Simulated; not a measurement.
## Equation of state of AgI from a dense series

```
CELL_PARAMETERS angstrom
0.00000 3.03350 3.03350
3.03350 0.00000 3.03350
3.03350 3.03350 0.00000
ATOMIC_POSITIONS crystal
Ag 0.00000 0.00000 0.00000
I 0.50000 0.50000 0.50000
```

Atom numbers follow the list: Ag1, I2.

Conventional cell: a = 6.067 Å, b = 6.067 Å, c = 6.067 Å, α = 90.00°, β = 90.00°, γ = 90.00°. Ag (atom 1) is surrounded by 6 I at 3.03 Å. Around I (atom 2) lie 6 Ag at 3.03 Å.

The cell is COD entry 1509386, as deposited and not checked against the literature; nothing was relaxed.

No spin–orbit coupling, which matters for the heavy atoms here.

Level of theory: DFT, PBE, all-electron LAPW, scalar-relativistic.

Settings: a Γ-centred 8×8×8 k mesh, Fermi–Dirac smearing of 0.02 eV, basis error target 0.25 meV/atom, no spin polarisation.

The cell is scaled evenly. Fractional coordinates are held (clamped ions).

```
V (Å³/atom)  P (GPa)
     26.240     4.95
     26.798     3.75
     27.077     3.21
     27.356     2.69
     27.635     2.21
     27.915     1.76
     28.194     1.33
     28.473     0.93
     28.752     0.56
     29.031     0.20
     29.590    -0.44
```

**Question.** Fit a third-order Birch–Murnaghan curve to the pressures.

**Answer.** P = (3B0/2)(y^(7/2) − y^(5/2))[1 + (3/4)(B0′ − 4)(y − 1)] with y = (V0/V)^(2/3) fits within 0.01 GPa for V0 = 29.200 Å³/atom, B0 = 34.5 GPa and B0′ = 5.52.

**Question.** Predict the pressure at the withheld volume, 26.254 Å³/atom.

**Answer.** There y = 1.0735, so the fit gives 4.92 GPa; the run gave 4.92 GPa.

Cost: 12 timed runs behind this (inputs of 2 atoms) took 11 to 18 s of wall time each (median 12 s), on one thread of Intel Xeon Platinum 8488C (Sapphire Rapids), where recorded. Some hosts were shared, and the program was a development build.
